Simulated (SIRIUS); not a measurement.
NbC (Niobocarbide) in SIRIUS: convergence with k mesh

Input of the first run (k mesh 2 × 2 × 2); the others differ in this setting and in those tied to it:

The input sirius.json:

```json
{
  "control": {
    "processing_unit": "cpu",
    "std_evp_solver_name": "lapack",
    "gen_evp_solver_name": "lapack",
    "verbosity": 2,
    "print_forces": true,
    "ortho_rf": true,
    "use_second_variation": true,
    "rmt_max": 3.0,
    "num_bands_to_print": 18,
    "save_wf": true
  },
  "parameters": {
    "electronic_structure_method": "full_potential_lapwlo",
    "xc_functionals": ["XC_GGA_X_PBE", "XC_GGA_C_PBE"],
    "core_relativity": "dirac",
    "valence_relativity": "iora",
    "num_fv_states": 18,
    "smearing": "fermi_dirac",
    "smearing_width": 0.0018374661,
    "pw_cutoff": 22,
    "gk_cutoff": 4.25,
    "lmax_apw": 12,
    "lmax_rho": 8,
    "lmax_pot": 8,
    "num_mag_dims": 0,
    "auto_rmt": 0,
    "ngridk": [2, 2, 2],
    "shiftk": [0, 0, 0],
    "num_dft_iter": 80,
    "energy_tol": 1e-07,
    "density_tol": 1e-05,
    "use_symmetry": true
  },
  "settings": {"tol_ne": 1e-10},
  "iterative_solver": {"type": "exact"},
  "mixer": {"type": "anderson", "beta": 0.5, "max_history": 8},
  "unit_cell": {
    "lattice_vectors": [[0.0, 4.2226875118, 4.2226875118], [4.2226875118, 0.0, 4.2226875118], [4.2226875118, 4.2226875118, 0.0]],
    "atom_types": ["C", "Nb"],
    "atom_files": {"C": "C.json", "Nb": "Nb.json"},
    "atoms": {"C": [[0.5, 0.5, 0.5]], "Nb": [[0.0, 0.0, 0.0]]}
  }
}
```

C.json

```json
{
  "name": "carbon",
  "symbol": "C",
  "number": 6,
  "mass": 12.0107,
  "rmin": 1e-06,
  "rmt": 1.6,
  "nrmt": 800,
  "rinf": 14.98,
  "core": "1s",
  "valence": [
    {"basis": [{"enu": 0.25, "dme": 0, "n": 0, "auto": 0}, {"enu": 0.25, "dme": 1, "n": 0, "auto": 0}]},
    {"l": 0, "n": 1, "basis": [{"enu": 0.249, "dme": 0, "n": 0, "auto": 0}]},
    {"l": 1, "n": 2, "basis": [{"enu": 0.35, "dme": 0, "n": 0, "auto": 0}]},
    {"l": 2, "n": 3, "basis": [{"enu": 0.35, "dme": 0, "n": 0, "auto": 0}]},
    {"l": 3, "n": 4, "basis": [{"enu": 0.35, "dme": 0, "n": 0, "auto": 0}]}
  ],
  "lo": [
    {"l": 0, "basis": [{"enu": 0.249, "dme": 0, "n": 0, "auto": 0}, {"enu": 0.249, "dme": 1, "n": 0, "auto": 0}]},
    {"l": 0, "basis": [{"enu": 0.249, "dme": 1, "n": 0, "auto": 0}, {"enu": 0.249, "dme": 2, "n": 0, "auto": 0}]},
    {
      "l": 0,
      "basis": [{"enu": 0.249, "dme": 0, "n": 0, "auto": 0}, {"enu": 4.9365, "dme": 0, "n": 0, "auto": 0}]
    },
    {"l": 1, "basis": [{"enu": 0.35, "dme": 0, "n": 0, "auto": 0}, {"enu": 0.35, "dme": 1, "n": 0, "auto": 0}]},
    {"l": 1, "basis": [{"enu": 0.35, "dme": 1, "n": 0, "auto": 0}, {"enu": 0.35, "dme": 2, "n": 0, "auto": 0}]},
    {"l": 1, "basis": [{"enu": 0.35, "dme": 0, "n": 0, "auto": 0}, {"enu": 5.7406, "dme": 0, "n": 0, "auto": 0}]},
    {"l": 2, "basis": [{"enu": 0.35, "dme": 0, "n": 0, "auto": 0}, {"enu": 0.35, "dme": 1, "n": 0, "auto": 0}]},
    {"l": 2, "basis": [{"enu": 0.35, "dme": 1, "n": 0, "auto": 0}, {"enu": 0.35, "dme": 2, "n": 0, "auto": 0}]},
    {"l": 2, "basis": [{"enu": 0.35, "dme": 0, "n": 0, "auto": 0}, {"enu": 6.4437, "dme": 0, "n": 0, "auto": 0}]},
    {"l": 3, "basis": [{"enu": 0.35, "dme": 0, "n": 0, "auto": 0}, {"enu": 0.35, "dme": 1, "n": 0, "auto": 0}]}
  ],
  "free_atom": [... radial grid and density of the free atom, the start of the SCF ...]
}
```

Nb.json

```json
{
  "name": "niobium",
  "symbol": "Nb",
  "number": 41,
  "mass": 92.90638,
  "rmin": 1e-06,
  "rmt": 2.54,
  "nrmt": 800,
  "rinf": 17.91,
  "core": "1s2s2p3s3p3d",
  "valence": [
    {"basis": [{"enu": 0.25, "dme": 0, "n": 0, "auto": 0}, {"enu": 0.25, "dme": 1, "n": 0, "auto": 0}]},
    {"l": 0, "n": 1, "basis": [{"enu": 0.35, "dme": 0, "n": 0, "auto": 0}]},
    {"l": 1, "n": 2, "basis": [{"enu": 0.35, "dme": 0, "n": 0, "auto": 0}]},
    {"l": 2, "n": 3, "basis": [{"enu": 0.35, "dme": 0, "n": 0, "auto": 0}]},
    {"l": 3, "n": 4, "basis": [{"enu": 0.35, "dme": 0, "n": 0, "auto": 0}]}
  ],
  "lo": [
    {"l": 0, "basis": [{"enu": 0.35, "dme": 0, "n": 0, "auto": 0}, {"enu": 0.35, "dme": 1, "n": 0, "auto": 0}]},
    {
      "l": 0,
      "basis": [{"enu": -1.6746, "dme": 0, "n": 4, "auto": 1}, {"enu": -1.6746, "dme": 1, "n": 4, "auto": 1}]
    },
    {
      "l": 0,
      "basis": [{"enu": -1.6746, "dme": 1, "n": 4, "auto": 1}, {"enu": 0.35, "dme": 0, "n": 0, "auto": 0}]
    },
    {"l": 0, "basis": [{"enu": 0.35, "dme": 0, "n": 0, "auto": 0}, {"enu": 2.83, "dme": 0, "n": 0, "auto": 0}]},
    {"l": 1, "basis": [{"enu": 0.35, "dme": 0, "n": 0, "auto": 0}, {"enu": 0.35, "dme": 1, "n": 0, "auto": 0}]},
    {
      "l": 1,
      "basis": [{"enu": -0.8022, "dme": 0, "n": 4, "auto": 1}, {"enu": -0.8022, "dme": 1, "n": 4, "auto": 1}]
    },
    {
      "l": 1,
      "basis": [{"enu": -0.8022, "dme": 1, "n": 4, "auto": 1}, {"enu": 0.35, "dme": 0, "n": 0, "auto": 0}]
    },
    {"l": 1, "basis": [{"enu": 0.35, "dme": 0, "n": 0, "auto": 0}, {"enu": 3.202, "dme": 0, "n": 0, "auto": 0}]},
    {"l": 2, "basis": [{"enu": 0.35, "dme": 0, "n": 0, "auto": 0}, {"enu": 0.35, "dme": 1, "n": 0, "auto": 0}]},
    {"l": 2, "basis": [{"enu": 0.35, "dme": 1, "n": 0, "auto": 0}, {"enu": 0.35, "dme": 2, "n": 0, "auto": 0}]},
    {"l": 2, "basis": [{"enu": 0.35, "dme": 0, "n": 0, "auto": 0}, {"enu": 2.768, "dme": 0, "n": 0, "auto": 0}]},
    {"l": 3, "basis": [{"enu": 0.35, "dme": 0, "n": 0, "auto": 0}, {"enu": 0.35, "dme": 1, "n": 0, "auto": 0}]},
    {"l": 3, "basis": [{"enu": 0.35, "dme": 0, "n": 0, "auto": 0}, {"enu": 3.047, "dme": 0, "n": 0, "auto": 0}]}
  ],
  "free_atom": [... radial grid and density of the free atom, the start of the SCF ...]
}
```

Contents of sirius_start.json:

```json
{
  "control": {
    "processing_unit": "cpu",
    "std_evp_solver_name": "lapack",
    "gen_evp_solver_name": "lapack",
    "verbosity": 1,
    "print_forces": false,
    "ortho_rf": true,
    "use_second_variation": true,
    "rmt_max": 3.0,
    "num_bands_to_print": 18,
    "save_wf": false
  },
  "parameters": {
    "electronic_structure_method": "full_potential_lapwlo",
    "xc_functionals": ["XC_LDA_X", "XC_LDA_C_PW"],
    "core_relativity": "dirac",
    "valence_relativity": "iora",
    "num_fv_states": 18,
    "smearing": "fermi_dirac",
    "smearing_width": 0.0055123983,
    "pw_cutoff": 22,
    "gk_cutoff": 3.4,
    "lmax_apw": 12,
    "lmax_rho": 8,
    "lmax_pot": 8,
    "num_mag_dims": 0,
    "auto_rmt": 0,
    "ngridk": [1, 1, 1],
    "shiftk": [0, 0, 0],
    "num_dft_iter": 30,
    "energy_tol": 0.01,
    "density_tol": 0.05,
    "use_symmetry": true
  },
  "settings": {"tol_ne": 1e-10},
  "iterative_solver": {"type": "exact"},
  "mixer": {"type": "anderson", "beta": 0.5, "max_history": 8},
  "unit_cell": {
    "lattice_vectors": [[0.0, 4.2226875118, 4.2226875118], [4.2226875118, 0.0, 4.2226875118], [4.2226875118, 4.2226875118, 0.0]],
    "atom_types": ["C", "Nb"],
    "atom_files": {"C": "C.json", "Nb": "Nb.json"},
    "atoms": {"C": [[0.5, 0.5, 0.5]], "Nb": [[0.0, 0.0, 0.0]]}
  }
}
```

Potentials or basis: all-electron FP-LAPW, apw+lo standard.

Launch:

```sh
$ OMP_NUM_THREADS=1 sirius.scf --input=sirius_start.json --output=start.json
$ OMP_NUM_THREADS=1 sirius.scf --input=sirius.json --output=output.json --task=1
```

Hardware: 1 thread of Arm Neoverse V1 (shared host).

```
      k mesh  energy less the tightest run, at zero smearing (meV/atom)  SCF cycles  CPU time (s)  peak memory (GiB)
   2 × 2 × 2                                                     755.19          30            96               0.37
   3 × 3 × 3                                                     225.69           9            51               0.38
   4 × 4 × 4                                                      81.51          10            45               0.39
   6 × 6 × 6                                                     -13.62           8            45               0.41
   8 × 8 × 8                                                      -0.62           7            50               0.45
10 × 10 × 10                                                      -9.55           7            62                0.5
12 × 12 × 12                                                       0.00           8            86               0.58
```

Not settled before the last step: the energy (to 1 meV/atom). Meshes of other sizes hit other points, so gaps and Fermi surfaces needn't settle smoothly. The tightest run that finished is the yardstick and may itself not be fully converged.
